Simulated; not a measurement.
# MnSe: the effect of functional

Crystal: MnSe.

```
CELL_PARAMETERS angstrom
0.00000 2.75240 2.75240
2.75240 0.00000 2.75240
2.75240 2.75240 0.00000
ATOMIC_POSITIONS crystal
Se 0.50000 0.50000 0.50000
Mn 0.00000 0.00000 0.00000
```

The cell is a database's computed one.

The cell isn't the ideal one: volume scaled by 1.02.

Alike in all runs:

- Program: an electronic-structure code
- Task: single point
- Potentials or basis: all-electron LAPW, scalar-relativistic
- Cutoff: 228 eV (chosen from the basis error)
- Basis error allowed: 0.001 eV/atom
- k mesh: 8 × 8 × 8
- Occupations: fermi-dirac, width 0.05 eV
- Spin: collinear spin, ferromagnetic start
- Starting moments: [0.0, 4.0] μB

```tsv
functional	gap on the mesh (eV)	pressure (GPa)	moment (μB)
LDA	?	?	?
PBEsol	none	-7.0	4.73
r2SCAN	0.15	-1.4	5.00
```

Question: What does the run with functional LDA give?

Answer: gap on the mesh none; pressure -10.0 GPa; moment 4.67 μB.

Caveats: a cell with one magnetic atom can't hold antiferromagnetic order, which such compounds often take; semilocal functionals often make such compounds metallic where correlation or magnetic order opens a gap, which also shifts bond lengths (some runs).

A k mesh can miss the band edges.

A gap of «none» marks a metal or a gap under the smearing width.

Wall-clock times with 2 atoms in the input: LDA single point, 11 s; PBEsol single point, 13 s; r2SCAN single point, 25 s. They ran on 2 threads of Intel Xeon Platinum 8259CL (Skylake/Cascade Lake). The times give a sense of scale, and aren't a controlled comparison. The hosts were shared, and the program was a development build.
